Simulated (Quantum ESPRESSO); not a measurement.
TiSe under changes of volume

One of the cells (17.058 Å³/atom); the others are scaled copies at fixed shape and fractional positions:

```
Se Ti
1.0
     3.55900    0.00000    0.00000
    -1.77950    3.08218    0.00000
     0.00000    0.00000    6.22000
Se Ti
2 2
Direct
  0.66667 0.33333 0.75000
  0.33333 0.66667 0.25000
  0.00000 0.00000 0.50000
  0.00000 0.00000 0.00000
```

```yaml
Program: Quantum ESPRESSO 7.5
Functional: PBE
Potentials_or_basis: SSSP 1.3 efficiency PBE
Cutoff: 748 eV
Density_cutoff: 5987 eV
k_mesh: 9 × 9 × 5
Occupations: fermi-dirac, width 0.05 eV
Spin: no spin polarisation
```

```csv
volume (Å³/atom),energy over the lowest point (meV/atom),pressure (GPa)
16.034,65.48,13.7
16.375,40.00,10.4
16.716,?,?
17.058,8.90,4.6
17.399,1.96,2.1
17.740,0.00,-0.1
18.081,2.52,-2.1
```

Problem. What does the run at 16.716 Å³/atom give?

Solution. Energy over the lowest point 21.37 meV/atom; pressure 7.3 GPa.

Worked out: A Birch-Murnaghan fit of order 3 (a polynomial in V^(-2/3)) to the other rows has its minimum at 17.71 Å³/atom with B0 = V·E''(V) = 110 GPa and B' = 4.5 at fixed shape and positions, which overstates the stiffness. It gives 21.39 meV/atom at 16.716 Å³/atom, against the run's 21.37, and -dE/dV = 7.3 GPa, against 7.3.

Energies are extrapolated to zero smearing.

Run times: 7 timed runs behind this (PBE single point; inputs of 4 atoms) needed 73 to 93 s of wall time each (median 75 s), on one thread of Arm Neoverse V1. Launch command: `OMP_NUM_THREADS=1 pw.x -in pw.in > pw.out`. The hosts were shared, so the times are rough.
